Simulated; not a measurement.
# How much do the gradients of GeS₂F₁₂ depend on the method?

Cell: a Materials Project structure (computed, not necessarily an observed phase).

```cif
data_GeS2F12
_symmetry_space_group_name_H-M 'Pnnm'
_symmetry_Int_Tables_number 58
_cell_length_a 7.4448
_cell_length_b 9.4913
_cell_length_c 6.0352
_cell_angle_alpha 90.000
_cell_angle_beta 90.000
_cell_angle_gamma 90.000
loop_
_atom_site_label
_atom_site_type_symbol
_atom_site_symmetry_multiplicity
_atom_site_Wyckoff_symbol
_atom_site_fract_x
_atom_site_fract_y
_atom_site_fract_z
Ge Ge 2 d 0.5000 0.0000 0.0000
S S 4 g 0.5694 0.2429 0.5000
F7 F 8 h 0.3658 0.9152 0.2114
F13 F 8 h 0.9715 0.8480 0.8105
F21 F 4 g 0.6505 0.8506 0.0000
F25 F 4 g 0.6192 0.8254 0.5000
```

One atom of each set is listed.

First run. All values are calculated (DFT, PBE, plane waves and PAW, scalar-relativistic, 420 eV cutoff, Γ-centred 3×3×4 k-points, Fermi–Dirac smearing 0.02 eV), not measured.

| site | V_zz (10²¹ V/m²) | η |
| --- | --- | --- |
| Ge | 0.62 | 0.12 |
| S | -20.7 | 0.01 |
| F7 | 14.18 | 0.26 |
| F13 | 23.4 | 0.06 |
| F21 | 15.62 | 0.08 |
| F25 | 23.5 | 0.06 |

Second run. The same atoms and settings, except that the functional is r2SCAN and the cutoff is 500 eV.

(1) What does the second run give?

Results:

(1) 

```tsv
site	V_zz	η	change of V_zz
Ge	0.60	0.02	-0.02
S	-21.8	0.01	-1.18
F7	14.04	0.25	-0.14
F13	24.6	0.05	+1.11
F21	15.39	0.07	-0.23
F25	24.5	0.06	+1.05
```

The largest change of V_zz is on S, from -20.7 to -21.8. In per cent, |V_zz| changes by -4 on Ge, +6 on S, -1 to +5 on F (all sites that start above 0.5).

For the first run: At this cell the principal stresses reach 5 GPa in size with PBE, which can matter for small gradients. The largest force is 0.8 eV/Å, so the atoms aren't at the calculated equilibrium and relaxing them would move these values.

Time and hardware: of two timed runs behind this (inputs of 30 atoms), the shorter needed 1.7 min of wall time and the longer 3.6 min, on one thread of Arm Neoverse V1. Launch command: `dft run input.yaml --threads 1 --pin off --max-ram 2560MiB --backend cpu --events-out ev --progress --plain --runs-dir out`. The hosts were shared, so the times are rough. The program was a development build.
